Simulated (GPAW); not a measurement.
Here is a GPAW 26.7.0 calculation.

Contents of run.py:

```python
import numpy as np
from ase.dft.bandgap import bandgap
from ase.io import read, write
from ase.units import GPa
from gpaw import GPAW, PW
from gpaw.spinorbit import soc_eigenstates

atoms = read('TaSe2.cif')

calc = GPAW(mode=PW(600),
            xc='MGGA_X_R2SCAN+MGGA_C_R2SCAN',
            kpts={'size': (6, 6, 2), 'gamma': True},
            occupations={'name': 'fermi-dirac', 'width': 0.05},
            nbands=45,
            convergence={'density': 1e-05, 'energy': 1e-05},
            maxiter=150,
            txt='gpaw.txt')
atoms.calc = calc
energy = atoms.get_potential_energy()
forces = atoms.get_forces()
stress = atoms.get_stress()
calc.write('gs.gpw')
write('result.traj', atoms)
print(f'Energy: {energy:.6f} eV')
print('Forces (eV/A):')
print(forces.round(4))
print('Stress (GPa):', (stress / GPa).round(3))
print('Fermi level:', round(calc.get_fermi_level(), 4), 'eV')
print(f'Gap: {bandgap(calc)[0]:.4f} eV, direct: {bandgap(calc, direct=True)[0]:.4f} eV')

path = atoms.cell.bandpath('GMKGALHA,LM,KH', npoints=80, eps=1e-4)
bs_calc = calc.fixed_density(kpts=path, symmetry='off', nbands=70,
                             convergence={'bands': 'CBM+6.0', 'eigenstates': 1e-6}, txt='bands.txt')
bs = bs_calc.band_structure()
bs.write('bs.json')
print(f'Gap on the path: {bandgap(bs_calc)[0]:.4f} eV')

soc = soc_eigenstates(bs_calc, theta=90, phi=45, ignore_xc_potential=True)
np.savetxt('soc_bands.dat', soc.eigenvalues(), fmt='%.4f')
mesh = soc_eigenstates('gs.gpw', theta=90, phi=45, ignore_xc_potential=True)
np.savetxt('soc_mesh.dat', mesh.eigenvalues(), fmt='%.4f')
print('Fermi level with spin-orbit coupling:', round(mesh.fermi_level, 4), 'eV')
```

TaSe2.cif

```cif
data_TaSe2
_cell_length_a 3.43000000
_cell_length_b 3.43000000
_cell_length_c 12.71000000
_cell_angle_alpha 90.00000000
_cell_angle_beta 90.00000000
_cell_angle_gamma 120.00000000
_space_group_name_H-M_alt 'P6_3/mmc'
_space_group_name_Hall '-P 6c 2c'
_space_group_IT_number 194
loop_
_space_group_symop_operation_xyz
'x,y,z'
'-x,-y,-z'
'x-y,x,z+1/2'
'-x+y,-x,-z+1/2'
'-y,x-y,z'
'y,-x+y,-z'
'-x,-y,z+1/2'
'x,y,-z+1/2'
'-x+y,-x,z'
'x-y,x,-z'
'y,-x+y,z+1/2'
'-y,x-y,-z+1/2'
'-y,-x,-z+1/2'
'y,x,z+1/2'
'-x,-x+y,-z'
'x,x-y,z'
'-x+y,y,-z+1/2'
'x-y,-y,z+1/2'
'y,x,-z'
'-y,-x,z'
'x,x-y,-z+1/2'
'-x,-x+y,z+1/2'
'x-y,-y,-z'
'-x+y,y,z'
loop_
_atom_site_label
_atom_site_type_symbol
_atom_site_symmetry_multiplicity
_atom_site_Wyckoff_symbol
_atom_site_fract_x
_atom_site_fract_y
_atom_site_fract_z
_atom_site_occupancy
Ta1 Ta 2 b 0.0000000000 0.0000000000 0.7500000000 1
Se1 Se 4 f 0.6666666667 0.3333333333 0.8820000000 1
```

Potentials or basis: GPAW PAW data sets (gpaw-data 1.2.1), pw.

Run with:

```console
$ OMP_NUM_THREADS=1 python run.py
```

Question: What does it give for the band gap along the path?

Answer: None (metal or under the smearing width).

Question: Predict the pressure.

Answer: 1.7 GPa.

Question: Estimate the largest force.

Answer: 0.206 eV/Å.

Forces on the atoms (eV/Å):
```
Ta   0.000  0.000  0.000
Ta   0.000  0.000  0.000
Se   0.000  0.000 -0.206
Se   0.000  0.000  0.206
Se   0.000  0.000 -0.206
Se   0.000  0.000  0.206
```

Caveat: the k mesh is coarse; spin-orbit coupling was added after a scalar SCF, so levels and gaps hold it while energy, forces, pressure and moments don't; this program's spin-orbit splittings come out too wide for heavy elements; the PAW data sets were made with another functional, which shifts forces and pressure a little.

Time and hardware: the r2SCAN band structure behind this (6 atoms in its input) took 9 min of wall time on one thread of Arm Neoverse V2. The host was shared with other jobs, which can slow a run.
